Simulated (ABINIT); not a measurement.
TaRu: single point with revPBE

The system is TaRu.

```xyz
2
Lattice="1.6541 -2.3416 0.0000 1.6541 2.3416 0.0000 0.0000 0.0000 4.1624" Properties=species:S:1:pos:R:3 pbc="T T T"
Ta    1.6541    0.0000    2.0812
Ru    0.0000    0.0000    0.0000
```

The cell comes from a database or a generator and needn't be the stable form of this composition.

| Quantity | Value |
| --- | --- |
| Program | ABINIT 10.8.3 (patched build) |
| Task | single point |
| Functional | revPBE |
| Potentials or basis | JTH PAW PBE v2.0 |
| Cutoff | 626 eV |
| k mesh | 10 × 10 × 7 |
| Occupations | fermi-dirac, width 0.05 eV |
| Spin | no spin polarisation |

The pressure is 1.7 GPa, the band gap on the k mesh is none (metal or under the smearing width) and the valence electrons inside the program's atomic spheres are Ta 10.61; Ru 13.72.

Stress tensor (GPa, compression positive):
```
 2.71  0.00  0.00
 0.00 -0.26  0.00
 0.00  0.00  2.52
```

Levels at points of the mesh, in eV from the Fermi level:
| k point | band 10 | band 11 | band 12 | band 13 | band 14 | band 15 | band 16 | band 17 | band 18 | band 19 |
| --- | --- | --- | --- | --- | --- | --- | --- | --- | --- | --- |
| (0.00, 0.00, 0.00) | -5.43 | -3.63 | -2.67 | -1.60 | -0.34 | -0.29 | 0.99 | 2.49 | 3.56 | 3.74 |
| (0.50, 0.00, 0.00) | -4.00 | -3.07 | -2.65 | -1.84 | -1.47 | -0.76 | 0.01 | 2.88 | 3.43 | 3.96 |
| (0.50, 0.50, 0.00) | -5.35 | -5.08 | -4.10 | 0.55 | 1.09 | 1.87 | 3.07 | 4.03 | 5.22 | 6.54 |

Run time: 100 s on 1 thread of Arm Neoverse V1, on a shared host, peak memory 0.17 GiB.

Caveat: the PAW data sets were made with another functional, which shifts forces and pressure a little. The run has no spin-orbit coupling, so splittings on Ta are missing.
